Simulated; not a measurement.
YSi₂Ir₂: do energies and stresses tell the same story?

Theory: DFT PBEsol, scalar-relativistic, plane waves, PAW.

Cutoff 420 eV; k points 12×12×12 on the computed 5-atom cell (Γ-centred); Gaussian smearing, width 0.10 eV; no spin polarisation.

Relaxed cell: I4/mmm, a = 4.037 Å, b = 4.037 Å, c = 9.909 Å, α = 90.00°, β = 90.00°, γ = 90.00°, 5 atoms in the primitive cell. Whether it is the stable form of this composition wasn't checked.

Energies at zero smearing and pressures from the stress tensor, at volumes with shape and atoms relaxed:
```json
{"V (Å³/atom)": "14.213", "E − E(first) (meV/atom)": "0.00", "P (GPa)": "32.76"}
{"V (Å³/atom)": "14.698", "E − E(first) (meV/atom)": "-82.92", "P (GPa)": "22.38"}
{"V (Å³/atom)": "15.183", "E − E(first) (meV/atom)": "-137.00", "P (GPa)": "13.62"}
{"V (Å³/atom)": "15.667", "E − E(first) (meV/atom)": "-166.71", "P (GPa)": "6.23"}
{"V (Å³/atom)": "16.152", "E − E(first) (meV/atom)": "-175.84", "P (GPa)": "0.00"}
{"V (Å³/atom)": "16.636", "E − E(first) (meV/atom)": "-167.68", "P (GPa)": "-5.22"}
{"V (Å³/atom)": "17.121", "E − E(first) (meV/atom)": "-145.12", "P (GPa)": "-9.55"}
{"V (Å³/atom)": "17.767", "E − E(first) (meV/atom)": "-96.99", "P (GPa)": "-14.13"}
```

Problem. Check P = −dE/dV between neighbouring volumes, and get the bulk modulus from the pressures alone.

Solution. With 1 eV/Å³ = 160.2 GPa:
```tsv
middle V (Å³/atom)	−ΔE/ΔV (GPa)	mean P (GPa)
14.456	27.419	27.571
14.940	17.881	18.003
15.425	9.824	9.925
15.909	3.018	3.114
16.394	-2.699	-2.608
16.878	-7.461	-7.383
17.444	-11.936	-11.842
```

The two differ by 0.15 GPa at most. The mean of two end pressures misses the average over a step by about ΔV² P″/12, up to 0.14 GPa here; with that taken off 0.02 GPa remains. Around V = 16.152 Å³/atom, the two neighbours give B = −V ΔP/ΔV = 16.152 × 11.44 / 0.969 = 190.7 GPa, against B0 = 188.6 GPa from the Birch–Murnaghan fit of the energies.

Spin–orbit coupling is left out, which can shift energies with elements as heavy as these.

Cost: 9 runs of about 15 core-minutes in all, on Arm Neoverse V2 (shared hosts).